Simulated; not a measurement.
Input of a run:

Contents of input.yaml:

```yaml
crystal:
  lattice:
    - [3.232, 0.0, 0.0]
    - [0.0, 3.863, 0.0]
    - [0.0, 0.0, 8.36]
  atoms:
    - { symbol: Br, position: [0.5, 0.0, 0.68] }
    - { symbol: Br, position: [0.0, 0.5, 0.32] }
    - { symbol: Cr, position: [0.0, 0.0, 0.898], spin: 3.0 }
    - { symbol: Cr, position: [0.5, 0.5, 0.102], spin: 3.0 }
    - { symbol: O, position: [0.5, 0.0, 0.035] }
    - { symbol: O, position: [0.0, 0.5, 0.965] }
hamiltonian:
  xc: pbesol
  pseudopotentials: { kind: paw }
magnetization:
  spin_polarized: true
kpoints:
  mp_grid: { grid: [8, 7, 4] }
scf:
  occupations: { method: fermi_dirac, width: 0.05 }
output:
  forces: true
  stress: true
  eigenvalues: true
  write_density: true
  write_potential: true
  elf: true
  volumetric_format: npy
relax:
  f_tol: 0.01
  max_steps: 40
  cell: { stress_tol: 0.05 }
```

Potentials or basis: built-in PAW.

Command:

```console
$ dft run input.yaml --threads 2 --pin off --max-ram 5632MiB --backend cpu --events-out ev --progress --plain --runs-dir out
```

Question: What does it give for the space group after relaxing (to 0.05 Å)?

Answer: Pmmn (No. 59).

Question: Estimate the site moments.

Answer: Br +0.00; Cr +2.38; O +0.01 μB.

Step by step:
```tsv
step	energy change (eV)	largest force (eV/Å)	volume (Å³)
1	0.0000	1.0782	104.38
2	-0.0892	0.4966	105.59
3	-0.1278	0.1080	105.29
4	-0.1286	0.0227	105.22
5	-0.1291	0.0045	105.01
6	-0.1292	0.0005	104.96
7	-0.1304	0.0004	104.96
```

Caveat: odd divisions of the mesh miss points on the zone boundary, where band edges often lie, so the gap on the mesh can be too wide; the plane-wave basis is chosen anew once the cell has moved, so the energies of steps on either side of that aren't comparable; only a ferromagnetic start was run, and an antiferromagnetic order may lie lower in energy; the PAW data sets come from PBE, with cores solved anew for the run's functional, which leaves a small shift of forces and pressure. Zero-point motion and thermal expansion aren't in these numbers.
